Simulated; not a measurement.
A plane-wave DFT run (scalar-relativistic PAW potentials unless the input names others): input and command.

```yaml
crystal:
  lattice:
    - [0.0, 1.8028454624, 1.8028454624]
    - [1.8028454624, 0.0, 1.8028454624]
    - [1.8028454624, 1.8028454624, 0.0]
  atoms:
    - { symbol: B, position: [0.0, 0.0, 0.0] }
    - { symbol: "N", position: [0.75, 0.75, 0.75] }
basis:
  ecutwfc: 420
kpoints:
  mp_grid: { grid: [12, 12, 12], kspacing: 0.3 }
hamiltonian:
  xc: pbesol
scf:
  occupations: { method: fixed }
  max_iter: 80
output:
  forces: true
  eigenvalues: true
  stress: true
relax:
  adjacent_minimum: "off"
  f_tol: 0.001
  max_steps: 60
  cell: { stress_tol: 0.02, p_target: 3.0 }
```

```bash
dft run input.yaml --threads 1 --pin off --max-ram 3072MiB --backend cpu --events-out ev --progress --plain --runs-dir out
```

Question: What will the program do with this input?

Answer: The program refuses it, because of a mesh typed together with a spacing (kpoints.mp_grid.kspacing: not typed → 0.3). Without that key it is accepted.

Abridged log:
```
Error: invalid value for `kpoints.mp_grid.kspacing`: mutually exclusive with `grid` — set one or the other
```